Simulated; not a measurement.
**Which way does TiO2 + ZrSe2 ⇌ TiSe2 + ZrO2 run?**

Plane-wave DFT with scalar-relativistic PAW potentials, cutoff 420 eV, Γ-centred meshes chosen by cell and gap, Gaussian smearing with energies taken to zero width. Every cell was relaxed (cell and atoms) in a run of its own, within the symmetry of its start. Functional: PBEsol.

Total energies hold large constants for each element; a whole number of eV per atom of each element is taken off below, which cancels in a balanced reaction.

| compound | lowest structure computed | structures tried | V (Å³/atom) | gap on mesh (eV) | E (eV per formula unit, common shift removed) |
| --- | --- | --- | --- | --- | --- |
| TiO2 | I4_1/amd | 8 | 11.31 | 2.15 | -9.8667 |
| ZrSe2 | P-3m1 | 1 | 24.65 | 0.09 | -4.0850 |
| TiSe2 | P-3m1 | 1 | 20.74 | 0.00 | -3.7429 |
| ZrO2 | P2_1/c | 5 | 11.63 | 3.59 | -10.7722 |

Task: Work out the reaction energy at 0 K.

Result: ΔE = E(TiSe2) + E(ZrO2) − E(TiO2) − E(ZrSe2) = -0.563 eV, or -54 kJ per mole of reaction (-94 meV/atom). The right side is lower: Ti takes Se and Zr takes O. Pauling's electronegativities (Zr 1.33, Ti 1.54; O 3.44, Se 2.55) would pair Zr with O, the most ionic bond; the result follows that. All four are computed as solids; where they are solids at ordinary conditions entropy changes little. A lower structure that wasn't tried would shift the value, and mixed crystals may lie lower than either side.

Each cell of TiSe2, ZrSe2 holds layers, and where no dispersion correction was added their binding is poorly described.

Run times: 4 timed runs behind this (PBEsol cell relaxation; inputs of 3 to 12 atoms) took 21 s to 2.1 min of wall time each, on 1 to 4 threads of various AMD EPYC, Arm Neoverse and Intel Xeon processors. Launch command of the longest: `dft run input.yaml --threads 1 --pin off --max-ram 2560MiB --backend cpu --events-out ev --progress --plain --runs-dir out`. The hosts were shared with other jobs. The program was a development build.
